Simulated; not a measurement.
**Gradients around a point defect in P3N5 with Ge replacing N**

Defect: Ge replacing N, cell charge -1, 64 atoms; a supercell of P3N5 (space group Cc) built from an entry of the Crystallography Open Database (COD), with the ions relaxed around the defect (PBE).

```yaml
crystal:
  lattice:
    - [8.12076, -5.83432, 0.00000]
    - [8.12076, 5.83432, 0.00000]
    - [-3.98803, 0.00000, 8.24634]
  atoms:
    - { symbol: P, position: [0.22399, 0.27050, 0.00001] }
    - { symbol: P, position: [0.24253, 0.76303, 0.99835] }
    - { symbol: P, position: [0.72582, 0.26654, 0.99826] }
    - { symbol: P, position: [0.75106, 0.75187, 0.00027] }
    - { symbol: P, position: [0.25971, 0.20297, 0.46842] }
    - { symbol: P, position: [0.25939, 0.74220, 0.50215] }
    - { symbol: P, position: [0.74574, 0.24052, 0.49873] }
    - { symbol: P, position: [0.76053, 0.74089, 0.50196] }
    - { symbol: P, position: [0.31719, 0.03345, 0.68339] }
    - { symbol: P, position: [0.35731, 0.54231, 0.69386] }
    - { symbol: P, position: [0.81996, 0.03966, 0.69579] }
    - { symbol: P, position: [0.84988, 0.52900, 0.68740] }
    - { symbol: P, position: [0.02564, 0.33960, 0.19463] }
    - { symbol: P, position: [0.03953, 0.83742, 0.19195] }
    - { symbol: P, position: [0.52143, 0.34012, 0.19835] }
    - { symbol: P, position: [0.55244, 0.82045, 0.18270] }
    - { symbol: P, position: [0.18497, 0.45974, 0.80817] }
    - { symbol: P, position: [0.15922, 0.97524, 0.80720] }
    - { symbol: P, position: [0.67568, 0.48247, 0.80371] }
    - { symbol: P, position: [0.65796, 0.96641, 0.80359] }
    - { symbol: P, position: [0.46707, 0.14086, 0.27136] }
    - { symbol: P, position: [0.46203, 0.68115, 0.30687] }
    - { symbol: P, position: [0.95510, 0.17266, 0.29607] }
    - { symbol: P, position: [0.96672, 0.67917, 0.30830] }
    - { symbol: N, position: [0.51663, 0.57451, 0.73967] }
    - { symbol: N, position: [0.48854, 0.00495, 0.73623] }
    - { symbol: N, position: [0.01652, 0.50045, 0.70731] }
    - { symbol: N, position: [0.98920, 0.01186, 0.73761] }
    - { symbol: N, position: [0.48818, 0.51000, 0.24404] }
    - { symbol: N, position: [0.55680, 0.98189, 0.19929] }
    - { symbol: N, position: [0.99806, 0.50935, 0.23627] }
    - { symbol: N, position: [0.00339, 0.00544, 0.21386] }
    - { symbol: N, position: [0.22319, 0.08632, 0.52635] }
    - { symbol: N, position: [0.24970, 0.60581, 0.54361] }
    - { symbol: N, position: [0.72654, 0.12069, 0.56000] }
    - { symbol: N, position: [0.74937, 0.61061, 0.55223] }
    - { symbol: N, position: [0.10323, 0.24602, 0.05604] }
    - { symbol: N, position: [0.12169, 0.74313, 0.05765] }
    - { symbol: N, position: [0.60643, 0.25443, 0.06474] }
    - { symbol: N, position: [0.63984, 0.71117, 0.05698] }
    - { symbol: N, position: [0.20530, 0.42202, 0.97273] }
    - { symbol: N, position: [0.23082, 0.90373, 0.95146] }
    - { symbol: N, position: [0.71339, 0.39038, 0.92531] }
    - { symbol: N, position: [0.72580, 0.88757, 0.94044] }
    - { symbol: N, position: [0.35972, 0.12589, 0.34752] }
    - { symbol: N, position: [0.38551, 0.75750, 0.44720] }
    - { symbol: N, position: [0.87291, 0.22107, 0.42771] }
    - { symbol: N, position: [0.88992, 0.75023, 0.44914] }
    - { symbol: N, position: [0.23604, 0.11792, 0.84196] }
    - { symbol: N, position: [0.26505, 0.60739, 0.85008] }
    - { symbol: N, position: [0.74402, 0.10637, 0.85577] }
    - { symbol: N, position: [0.79265, 0.59477, 0.86210] }
    - { symbol: N, position: [0.08927, 0.26645, 0.35675] }
    - { symbol: N, position: [0.10500, 0.76459, 0.35571] }
    - { symbol: N, position: [0.58265, 0.26404, 0.35976] }
    - { symbol: N, position: [0.60694, 0.75708, 0.35192] }
    - { symbol: Ge, position: [0.38950, 0.31450, 0.71309] }
    - { symbol: N, position: [0.25237, 0.88915, 0.66257] }
    - { symbol: N, position: [0.76319, 0.39153, 0.65236] }
    - { symbol: N, position: [0.74966, 0.89280, 0.65608] }
    - { symbol: N, position: [0.38403, 0.25164, 0.14336] }
    - { symbol: N, position: [0.39732, 0.76326, 0.15140] }
    - { symbol: N, position: [0.87753, 0.26994, 0.15317] }
    - { symbol: N, position: [0.89521, 0.76732, 0.15901] }
```

Atoms are numbered from 1 in the order listed; like atoms form one site, named after its first atom.

The defect sits at fractional position (0.3895, 0.3145, 0.7131).

Computed with an electronic-structure code: DFT, PBE, plane waves and PAW, scalar-relativistic, 420 eV cutoff, Γ-centred 2×2×3 k-points, Fermi–Dirac smearing 0.01 eV, cell charge -1.

C_Q = eQV_zz/h, which is 24.18 MHz for Q = 1 b and V_zz = 10²¹ V/m²; η = (V_xx − V_yy)/V_zz.

Moments used: Q(73Ge) = -196.0 mb; Q(14N) = 20.44 mb. A dash for C_Q marks nuclei without such a moment.

The last gradient column comes from a run on the pure host: its own cell of 16 atoms at the same lattice, PBE, 6×6×4 k-points, ions relaxed with PBE. Small differences can come from the two k-meshes. Its pressure is 4 GPa.

(1) What gradients do the nuclei at and around the defect feel?

Answers

(1) The run is not spin-polarised.

```tsv
site	atoms alike	distance (Å)	to the next image (Å)	V_zz (10²¹ V/m²)	η	C_Q (MHz)	V_zz (η) in the pure host
Ge	1	0.00	9.16	-9.17	0.92	43.5	N -7.93 (0.03)
P5	1	2.25	7.97	6.84	0.92	–	-4.86 (0.61)
P10	1	2.26	7.77	-7.87	0.92	–	4.28 (0.96)
P17	1	2.35	8.23	-7.00	0.72	–	4.39 (0.84)
N50	1	2.81	8.13	-7.90	0.08	-3.90	-8.02 (0.01)
N33	1	2.92	8.02	5.64	0.49	2.79	6.03 (0.30)
N26	1	2.99	7.20	7.47	0.32	3.69	7.25 (0.38)
P9	1	3.02	7.09	-4.97	0.75	–	4.28 (0.96)
N25	1	3.14	7.17	6.30	0.20	3.11	7.25 (0.38)
N45	1	3.17	6.84	5.61	0.30	2.77	6.25 (0.23)
N41	1	3.20	6.75	5.93	0.55	2.93	6.25 (0.23)
N43	1	3.30	7.42	6.98	0.13	3.45	6.25 (0.23)
P14	1	6.37	6.46	4.24	0.96	–	4.28 (0.96)
N64	1	6.97	7.05	-7.59	0.11	-3.75	-7.93 (0.03)
```

The nearest sites are listed, then the nearest (where missing) and the farthest of each element: 14 of 64 sites, with |V_zz| up to 8.44 on the others.

Against the pure host, among the host's own atoms, the gradient tensor moves most on P5 at 2.25 Å, by 9.89 along its most changed direction (V_zz from -4.86 to 6.84, now along another axis); on N64, the farthest listed (6.97 Å), it moves by 0.89. On P5, P10 and P9 the largest value lies along another axis than in the host, so the two V_zz can't be compared directly.

The impurity has 3 P at 2.25–2.35 Å; also 8 N at 2.81–3.32 Å. It stands 1.3 Å off the host's site.

The defect repeats with the cell of 64 atoms, so it feels its images. P14 and N64 lie about as near to a second image as to the first, so V_zz and η there (zeros too) aren't those beside a lone defect. A uniform background compensates the cell's charge. Where η is near 1 the sign of V_zz means little.

The relaxation (31 steps) took 22 min of wall time (88 min of CPU time) and 4.2 GiB at its peak, on 4 threads of Arm Neoverse V1 (aarch64; 8 cores open to the job, memory cap 8.0 GiB, no GPU), a shared host with a load of 0.7 a core.
